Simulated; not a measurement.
SiO2: band structure with PBE

Crystal: SiO2.

```
Si O
1.0
     4.91497    0.00000    0.00000
    -2.45748    4.25649    0.00000
     0.00000    0.00000    5.43130
Si O
3 6
Direct
  0.46891 0.00000 0.33333
  0.00000 0.46891 0.66667
  0.53109 0.53109 0.00000
  0.85583 0.58661 0.88178
  0.73078 0.14417 0.54844
  0.41339 0.26922 0.21511
  0.14417 0.73078 0.45156
  0.58661 0.85583 0.11822
  0.26922 0.41339 0.78489
```

The cell comes from a database or a generator and needn't be the stable form of this composition.

```json
{"Program": "unnamed code", "Task": "band structure", "Functional": "PBE", "Potentials or basis": "NC", "Cutoff": "1240 eV (not typed: the program's choice for these potentials)", "k mesh": "6 × 6 × 5", "Occupations": "fermi-dirac, width 0.05 eV", "Spin": "no spin polarisation", "Path": "[[\"G\", \"M\", \"K\", \"G\", \"A\", \"L\", \"H\", \"A\"], [\"L\", \"M\"], [\"K\", \"H\"]]", "Points for each segment of the path": "10"}
```

```json
{
 "Pressure": "5.6 GPa",
 "Largest force": "0.281 eV/Å",
 "Band gap on the k mesh": "5.96 eV, indirect (least direct gap 6.26 eV)",
 "Band gap along the path": "5.96 eV, indirect (least direct gap 6.24 eV)"
}
```

Forces in eV/Å, atoms in the order of the input:
```
Si   0.014  0.000  0.000
Si  -0.007  0.012  0.000
Si  -0.007 -0.012  0.000
O    0.104  0.221  0.138
O    0.139 -0.201  0.138
O   -0.244 -0.020  0.138
O   -0.244  0.020 -0.138
O    0.139  0.201 -0.138
O    0.104 -0.221 -0.138
```

Stress tensor (GPa, compression positive):
```
5.71 0.00 0.00
0.00 5.71 0.00
0.00 0.00 5.51
```

Levels at the corners of the path, in eV from the valence-band top:
```csv
point,band 22,band 23,band 24,band 25,band 26,band 27
Γ,-0.69,-0.30,-0.30,5.96,9.28,9.28
M,-0.76,-0.27,-0.04,8.21,8.96,9.65
K,-0.43,-0.43,0.00,8.87,8.87,9.38
Γ,-0.69,-0.30,-0.30,5.96,9.28,9.28
A,-0.22,-0.22,-0.09,7.90,7.90,9.04
L,-0.84,-0.59,-0.18,8.83,9.31,9.65
H,-0.75,-0.57,-0.57,8.90,9.76,9.76
A,-0.22,-0.22,-0.09,7.90,7.90,9.04
L,-0.84,-0.59,-0.18,8.83,9.31,9.65
M,-0.76,-0.27,-0.04,8.21,8.96,9.65
K,-0.43,-0.43,0.00,8.87,8.87,9.38
H,-0.75,-0.57,-0.57,8.90,9.76,9.76
```

It took 57 s on 4 threads of Arm Neoverse V1, on a shared host, peak memory 1.6 GiB.

PBE gaps usually lie below the measured ones, often by a third to a half.
